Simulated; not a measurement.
**LaSb2 (Cmce): other levels of theory at one geometry**

The task here is to estimate one member of a computed series from the others.

Program: an electronic-structure code. Level of theory: DFT at several levels, plane waves, PAW. These are calculated values, not measurements.

1 further run of the same task is left out (it didn't finish).

## Starting point

Symmetry: Cmce, No. 64, orthorhombic system. The conventional cell has a = 6.366 Å, b = 6.252 Å, c = 18.722 Å, α = 90.00°, β = 90.00°, γ = 90.00°. La (site symmetry m) has 9 Sb at 3.22 to 3.54 Å as nearest neighbours. Sb (site symmetry m) has 1 Sb at 2.85 Å and 4 La at 3.22 to 3.30 Å as nearest neighbours. Sb (site symmetry 2) has 4 Sb at 3.13 to 3.18 Å and 4 La at 3.41 to 3.49 Å as nearest neighbours.

As a file:

```
CELL_PARAMETERS angstrom
3.18323 -3.12624 0.00000
3.18323 3.12624 0.00000
0.00000 0.00000 18.72160
ATOMIC_POSITIONS crystal
La 0.63436 0.36564 0.89067
La 0.36564 0.63436 0.10933
La 0.86564 0.13436 0.39067
La 0.13436 0.86564 0.60933
Sb 0.62966 0.37034 0.56272
Sb 0.37034 0.62966 0.43728
Sb 0.87034 0.12966 0.06272
Sb 0.12966 0.87034 0.93728
Sb 0.61964 0.88036 0.75000
Sb 0.88036 0.61964 0.25000
Sb 0.38036 0.11964 0.25000
Sb 0.11964 0.38036 0.75000
```

An earlier run at PBE left this cell at 31.051 Å³/atom and 0.01 GPa (6×6×2 mesh), a metal on this mesh.

Levels to run: PBE+SOC; r²SCAN; PBEsol; LDA. Hardware: 4 threads of Intel Xeon 6975P-C (Granite Rapids), shared host.

The first run:

Contents of input.yaml:

```yaml
crystal:
  lattice:
    - [3.1832250036, -3.1262433423, 0.0]
    - [3.1832250036, 3.1262433423, 0.0]
    - [0.0, 0.0, 18.7215950572]
  atoms:
    - { symbol: La, position: [0.6343607072, 0.3656392928, 0.8906709888] }
    - { symbol: La, position: [0.3656392928, 0.6343607072, 0.1093290112] }
    - { symbol: La, position: [0.8656392928, 0.1343607072, 0.3906709888] }
    - { symbol: La, position: [0.1343607072, 0.8656392928, 0.6093290112] }
    - { symbol: Sb, position: [0.6296619997, 0.3703380003, 0.5627220983] }
    - { symbol: Sb, position: [0.3703380003, 0.6296619997, 0.4372779017] }
    - { symbol: Sb, position: [0.8703380003, 0.1296619997, 0.0627220983] }
    - { symbol: Sb, position: [0.1296619997, 0.8703380003, 0.9372779017] }
    - { symbol: Sb, position: [0.6196418698, 0.8803581302, 0.75] }
    - { symbol: Sb, position: [0.8803581302, 0.6196418698, 0.25] }
    - { symbol: Sb, position: [0.3803581302, 0.1196418698, 0.25] }
    - { symbol: Sb, position: [0.1196418698, 0.3803581302, 0.75] }
basis:
  ecutwfc: 420
  ecutrho_ratio: 4
kpoints:
  mp_grid: { grid: [6, 6, 2] }
hamiltonian:
  xc: pbe
scf:
  occupations: { method: gaussian, width: 0.05 }
output:
  forces: true
  stress: true
  eigenvalues: true
  populations: true
  hubbard: { sites: [{ species: La, l: f }] }
  dos: { projected: true, de: 0.02 }
  write_density: true
  write_potential: true
  elf: true
  volumetric_format: npy
magnetization:
  noncollinear: true
  spin_orbit: true
```

Launch:

```bash
$ dft run input.yaml --threads 4 --pin off --max-ram 8192MiB --backend cpu --events-out ev --progress --plain --runs-dir out
```

Among the steps run: PBE+SOC; r²SCAN; PBEsol; LDA.

One table of the session follows, with a row left open; its other results are not shown here.

```
  level  pressure (GPa)
    PBE             0.0
    LDA            -4.1
 PBEsol            -2.7
PBE+SOC             0.0
 r²SCAN               ?
```

Q: Estimate the row for r²SCAN from the others.

**Answer.** pressure (GPa): -0.1. In the column «pressure (GPa)» it lies between PBEsol (-2.7) and PBE (0.0).

The pressure runs from -4.1 GPa (LDA) to 0.0 GPa (PBE+SOC); a negative pressure means that level wants a smaller cell, a positive one a larger cell. Total energies of different levels have different zeros and can't be compared.

Wall times with 12 atoms in the input: PBEsol single point, 10 s; LDA single point, 10 s; r2SCAN single point, 21 s; PBE single point, 46 s; PBE single point with spin-orbit coupling, 2.5 min. They ran on 4 threads of Intel Xeon 6975P-C (Granite Rapids). This isn't a like-for-like benchmark. The machines were shared, and the program was a development build.
